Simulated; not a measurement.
The calculation used DFT PBE, scalar-relativistic, plane waves, PAW. All cells share a 420 eV cutoff and Γ-centred k meshes spaced at most about 0.3 Å⁻¹ (about 0.25 or finer for metals, 2π included). No spin polarisation.

All energies are static (0 K, no zero-point motion).

Two relaxed structures of Ga₂Pt:

A.

```yaml
crystal:
  lattice:
    - [0.00000, 3.00433, 3.00433]
    - [3.00433, 0.00000, 3.00433]
    - [3.00433, 3.00433, 0.00000]
  atoms:
    - { symbol: Ga, position: [0.25000, 0.25000, 0.25000] }
    - { symbol: Ga, position: [0.75000, 0.75000, 0.75000] }
    - { symbol: Pt, position: [0.00000, 0.00000, 0.00000] }
```

B.

```yaml
crystal:
  lattice:
    - [4.17486, 0.00000, 0.00000]
    - [0.00000, 4.17486, 0.00000]
    - [0.00000, 0.00000, 3.20640]
  atoms:
    - { symbol: Ga, position: [0.00000, 0.50000, 0.50000] }
    - { symbol: Ga, position: [0.50000, 0.00000, 0.50000] }
    - { symbol: Pt, position: [0.50000, 0.50000, 0.00000] }
```

Problem. Which is lower in energy, and by how much?

Solution. A is lower, by 276 meV/atom. A has the fluorite type, space group Fm-3m (No. 225), 18.1 Å³/atom and no gap on its mesh; B has space group P4/mmm (No. 123), 18.6 Å³/atom and no gap. Counting all near atoms (those within 1.25 times the shortest distance at each site; a plus sign parts nearer from farther groups), A has Ga 4+6, Pt 8 and B has Ga 4+6, Pt 8+2. Origin: A, reached from a cell as deposited in COD, among other starts; B, invented. Shaken at random and relaxed again, A came back. Checks on A: no imaginary mode on a 2×2×2 q mesh.

Spin–orbit coupling, which can matter for Pt, is left out. Cells without such a test can be saddle points.
